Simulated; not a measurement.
Input, command and steps of a relaxation.

```yaml
crystal:
  lattice:
    - [1.882295633, -5.1740026851, 0.0]
    - [1.882295633, 5.1740026851, 0.0]
    - [0.0, 0.0, 3.7492237227]
  atoms:
    - { symbol: Ge, position: [0.8717523971, 0.1282476029, 0.25] }
    - { symbol: Ge, position: [0.1282476029, 0.8717523971, 0.75] }
    - { symbol: S, position: [0.6437417053, 0.3562582947, 0.25] }
    - { symbol: S, position: [0.3562582947, 0.6437417053, 0.75] }
basis:
  ecutwfc: 420
kpoints:
  mp_grid: { grid: [10, 10, 10] }
hamiltonian:
  xc: pbe
  dispersion: d3bj
scf:
  occupations: { method: gaussian, width: 0.02 }
output:
  forces: true
  stress: true
  eigenvalues: true
relax:
  adjacent_minimum: "off"
  f_tol: 0.01
  max_steps: 30
  cell: { stress_tol: 0.1, fix: [volume] }
```

```bash
dft run input.yaml --threads 1 --pin off --max-ram 2560MiB --backend cpu --events-out ev --progress --plain --runs-dir out
```

All numbers below come from DFT PBE+D3(BJ), scalar-relativistic, plane waves, PAW.

The volume is held at 0.94 times that of the relaxed cell.

Of 6 frames 5 are shown, positions in Å and forces in eV/Å; the SCF threshold varies from step to step. Steps run on the plane waves of an earlier cell, with a Pulay correction in the pressure. The basis is chosen afresh for the last frame, the zero of the energies, and at times for earlier ones too; energy and pressure step there, also at an unchanged geometry.

```xyz
4
Lattice="1.8823 -5.1740 0.0000 1.8823 5.1740 0.0000 0.0000 0.0000 3.7492" Properties=species:S:1:pos:R:3:forces:R:3 pbc="T T T" step=1 free_energy_over_end_meV_per_atom=1.50 pressure_GPa=3.71
Ge    1.8823   -3.8469    0.9373    0.0000   -0.1998    0.0000
Ge    1.8823    3.8469    2.8119    0.0000    0.1998    0.0000
S     1.8823   -1.4874    0.9373    0.0000    0.1573    0.0000
S     1.8823    1.4874    2.8119    0.0000   -0.1573    0.0000
4
Lattice="1.8964 -5.1199 0.0000 1.8964 5.1199 0.0000 0.0000 0.0000 3.7606" Properties=species:S:1:pos:R:3:forces:R:3 pbc="T T T" step=2 free_energy_over_end_meV_per_atom=0.50 pressure_GPa=2.78
Ge    1.8964   -3.8320    0.9401    0.0000   -0.0068    0.0000
Ge    1.8964    3.8320    2.8204    0.0000    0.0068    0.0000
S     1.8964   -1.4568    0.9401    0.0000   -0.0037    0.0000
S     1.8964    1.4568    2.8204    0.0000    0.0037    0.0000
4
Lattice="1.8915 -5.1437 0.0000 1.8915 5.1437 0.0000 0.0000 0.0000 3.7529" Properties=species:S:1:pos:R:3:forces:R:3 pbc="T T T" step=3 free_energy_over_end_meV_per_atom=0.10 pressure_GPa=2.97
Ge    1.8915   -3.8489    0.9382    0.0000   -0.0358    0.0000
Ge    1.8915    3.8489    2.8147    0.0000    0.0358    0.0000
S     1.8915   -1.4742    0.9382    0.0000    0.0423    0.0000
S     1.8915    1.4742    2.8147    0.0000   -0.0423    0.0000
4
Lattice="1.8884 -5.1598 0.0000 1.8884 5.1598 0.0000 0.0000 0.0000 3.7474" Properties=species:S:1:pos:R:3:forces:R:3 pbc="T T T" step=4 free_energy_over_end_meV_per_atom=0.07 pressure_GPa=2.83
Ge    1.8884   -3.8604    0.9368    0.0000    0.0189    0.0000
Ge    1.8884    3.8604    2.8105    0.0000   -0.0189    0.0000
S     1.8884   -1.4727    0.9368    0.0000   -0.0418    0.0000
S     1.8884    1.4727    2.8105    0.0000    0.0418    0.0000
4
Lattice="1.8892 -5.1541 0.0000 1.8892 5.1541 0.0000 0.0000 0.0000 3.7500" Properties=species:S:1:pos:R:3:forces:R:3 pbc="T T T" step=6 free_energy_over_end_meV_per_atom=0.00 pressure_GPa=2.88
Ge    1.8892   -3.8583    0.9375    0.0000   -0.0003    0.0000
Ge    1.8892    3.8583    2.8125    0.0000    0.0003    0.0000
S     1.8892   -1.4759    0.9375    0.0000   -0.0006    0.0000
S     1.8892    1.4759    2.8125    0.0000    0.0006    0.0000
```

Time: 87 s on 1 thread of Arm Neoverse V2, with other jobs on the host, peak memory 0.55 GiB.

The smearing is narrow for a metal on this mesh.